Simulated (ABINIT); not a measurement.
Runs of ABINIT 10.8.3 (patched build) on LuAs. Symmetry: Fm-3m, No. 225, cubic system. The conventional cell has a = 5.676 Å, b = 5.676 Å, c = 5.676 Å, α = 90.00°, β = 90.00°, γ = 90.00°. Lu (site symmetry m-3m) has 6 As at 2.84 Å as nearest neighbours. Around As (site symmetry m-3m) lie 6 Lu at 2.84 Å. The cell is a database's computed one.

```tsv
task	level	k mesh	mesh quality	gap on the mesh (eV)	pressure (GPa)
single point	LDA	10 × 10 × 10	not flagged	none	-5.7
single point	LDA	3 × 3 × 3	coarse	none	(a)
single point	LDA	6 × 6 × 6	not flagged	none	-5.6
band structure	LDA-PZ	8 × 8 × 8	not flagged	none	-5.7
single point	LDA	5 × 5 × 5	coarse	none	-5.7
```

Alike in all rows: potentials or basis JTH PAW LDA v2.0; no spin polarisation; cell as given; cutoff (eV) 626; smearing fermi-dirac 0.05 eV.

Question: Fill in the values left out.

Answer: (a) -5.5.

Caveats: some runs use coarse meshes.

A k mesh can miss the band edges, and the runs leave out spin-orbit coupling on As, Lu.

A gap of «none» marks a metal or a gap under the smearing width.

Not every run made on this cell is shown here.

Wall-clock times with 2 atoms in the input: LDA single point (4 runs), 15 s to 2.4 min each; LDA-PZ band structure, 5.2 min. They ran on one thread of Arm Neoverse V1. Launch command: `abinit run.abi > log 2>&1`. Each time covers all that its run computed. The hosts were shared with other jobs.
